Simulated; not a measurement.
MoRu under changes of volume

One of the cells (14.910 Å³/atom); the others are scaled copies at fixed shape and fractional positions:

```
CELL_PARAMETERS angstrom
2.77741 0.00000 0.00000
-1.38871 2.40531 0.00000
0.00000 0.00000 4.46371
ATOMIC_POSITIONS crystal
Ru 0.33333 0.66667 0.50000
Mo 0.66667 0.33333 0.00000
```

The cell comes from a database or a generator and needn't be the stable form of this composition.

* Program: an electronic-structure code
* Functional: PBE
* Potentials or basis: built-in PAW
* Cutoff: 420 eV (not typed: the program's choice for these potentials)
* k mesh: 11 × 11 × 6
* Occupations: fermi-dirac, width 0.05 eV
* Spin: no spin polarisation

| volume (Å³/atom) | energy over the lowest point (meV/atom) | pressure (GPa) |
| --- | --- | --- |
| 14.015 | 35.95 | 16.4 |
| 14.314 | ? | ? |
| 14.612 | 0.51 | 3.2 |
| 14.910 | 0.00 | -2.4 |
| 15.208 | 9.36 | -7.5 |
| 15.506 | 27.55 | -12.0 |
| 15.805 | 53.65 | -16.0 |

What does the run at 14.314 Å³/atom give?

Energy over the lowest point 12.07 meV/atom; pressure 9.4 GPa.

Worked out: A Birch-Murnaghan fit of order 3 (a polynomial in V^(-2/3)) to the other rows has its minimum at 14.77 Å³/atom with B0 = V·E''(V) = 276 GPa and B' = 4.6 at fixed shape and positions, which overstates the stiffness. It gives 12.01 meV/atom at 14.314 Å³/atom, against the run's 12.07, and -dE/dV = 9.4 GPa, against 9.4.

Energies are extrapolated to zero smearing.

Cost: 7 timed runs behind this (PBE single point; inputs of 2 atoms) took 1.6 to 2.5 s of wall time each (median 1.8 s), on 2 threads of Arm Neoverse V1. Launch command: `dft run input.yaml --threads 2 --pin off --max-ram 5120MiB --backend cpu --events-out ev --progress --plain --runs-dir out`. The hosts were shared with other jobs. The program was a development build.
